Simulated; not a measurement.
Runs of the program on CuO (Tenorite). It takes space group C2/c (No. 15, monoclinic). The conventional cell has a = 4.684 Å, b = 3.423 Å, c = 5.129 Å, α = 90.00°, β = 99.54°, γ = 90.00°. Cu (site symmetry -1) has 4 O at 1.95 to 1.96 Å as nearest neighbours. Around O (site symmetry 2) lie 4 Cu at 1.95 to 1.96 Å.

```csv
level,pressure (GPa),largest force (eV/Å)
LDA,-9.5,(c)
PBEsol,-2.7,0.36
r2SCAN,(a),0.28
PBE,5.7,(b)
```

Alike in all rows: task band structure; potentials or basis all-electron LAPW, scalar-relativistic; no spin polarisation; cell as given; k mesh 10 × 10 × 5; cutoff (eV) 406; smearing fermi-dirac 0.05 eV; basis error allowed 0.002 eV/atom.

Problem. Estimate the missing entries.

Solution. (a) -1.4; (b) 0.26; (c) 0.46.

Caveats: the run has no spin polarisation.

Time and hardware: 4 timed runs behind this (inputs of 4 atoms) took 39 to 46 s of wall time each, on 2 threads of AMD EPYC 7R13 (Zen 3). The hosts were shared, so the times are rough. The program was a development build.
